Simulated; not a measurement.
FeSe2, one cell by several methods

```xyz
6
Lattice="4.7885 0.0000 0.0000 0.0000 5.7782 0.0000 0.0000 0.0000 3.5821" Properties=species:S:1:pos:R:3 pbc="T T T"
Fe    0.0000    0.0000    0.0000
Fe    2.3942    2.8891    1.7911
Se    1.0286    2.1333    0.0000
Se    3.7599    3.6449    0.0000
Se    3.4228    0.7558    1.7911
Se    1.3657    5.0224    1.7911
```

Atom numbers follow the list: Fe1, Fe2, Se3, Se4, Se5, Se6.

The cell is a measured one (Crystallography Open Database entry 9017436); the temperature and pressure of the measurement aren't taken into account, and nothing was relaxed.

Levels of theory: DFT, PBE, PAW with the program's default frozen-core files, scalar-relativistic; DFT, PBE, all-electron PAW with datasets made for the crystal, scalar-relativistic; DFT, PBE, all-electron LAPW, scalar-relativistic.

For PAW: a Γ-centred 6×5×8 k mesh, Fermi–Dirac smearing of 0.03 eV, cutoff 420 eV, spin-polarised from start moments Fe1 3, Fe2 3 μB (the moments died away, and the run ended non-magnetic). The crystal-made all-electron datasets (AE datasets) take a cutoff of 380 eV at this cell. LAPW targets a basis error of 1 meV/atom. The runs share mesh, smearing and spin set-up. Plane-wave (PAW) pressures include the program's estimate of the Pulay term.

Stress and pressure are positive in compression.

Levels count from the top of the valence band.

```tsv
quantity	PAW	AE datasets	LAPW
pressure (GPa)	0.85	0.86	0.86
stress xx (GPa)	1.18	1.19	1.19
stress yy (GPa)	0.37	0.37	0.37
stress zz (GPa)	1.00	1.01	1.01
force on Se3, x (eV/Å)	0.160	0.156	0.156
band gap (eV)	0.342	0.344	0.344
highest filled level at T (eV)	-0.539	-0.540	-0.540
lowest empty level at T (eV)	0.342	0.344	0.344
highest filled level at R (eV)	-0.525	-0.526	-0.526
lowest empty level at R (eV)	1.058	1.062	1.062
highest filled level at Γ (eV)	-0.461	-0.457	-0.457
lowest empty level at Γ (eV)	0.835	0.839	0.839
```

PAW's pressure differs from the LAPW value by about 0.01 GPa or less.

Cost: 3 timed runs behind this (inputs of 6 atoms) needed 62 s to 5.1 min of wall time each, on 2 threads (processor not recorded). The program was a development build.
